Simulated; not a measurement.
Crystal: InBi.

```xyz
4
Lattice="4.9589 0.0000 0.0000 0.0000 4.9589 0.0000 0.0000 0.0000 4.8396" Properties=species:S:1:pos:R:3 pbc="T T T"
Bi    2.4794    0.0000    2.9434
Bi    0.0000    2.4794    1.8962
In    2.4794    2.4794    0.0000
In    0.0000    0.0000    0.0000
```

Base run:

- Program: an electronic-structure code
- Functional: PBEsol
- Potentials or basis: all-electron LAPW, scalar-relativistic
- Cutoff: 186 eV
- Density cutoff: 743 eV
- Basis error allowed: 0.002 eV/atom
- k mesh: 6 × 6 × 6
- Occupations: fermi-dirac, width 0.05 eV
- Spin: no spin polarisation

Its results: pressure -0.8 GPa; largest force 0.024 eV/Å.

Task: The run is repeated on the same cell with these changes: functional from PBEsol to LDA. What comes out?

Result: Pressure -2.3 GPa; largest force 0.106 eV/Å.

LDA binds more tightly than PBEsol, so the same cell stands under less pressure.

Not every run made on this cell is shown here.

Wall times with 4 atoms in the input: LDA band structure, 41 s; PBEsol band structure, 42 s. They ran on 2 threads of Arm Neoverse V1. This isn't a like-for-like benchmark. The hosts were shared with other jobs. The program was a development build.
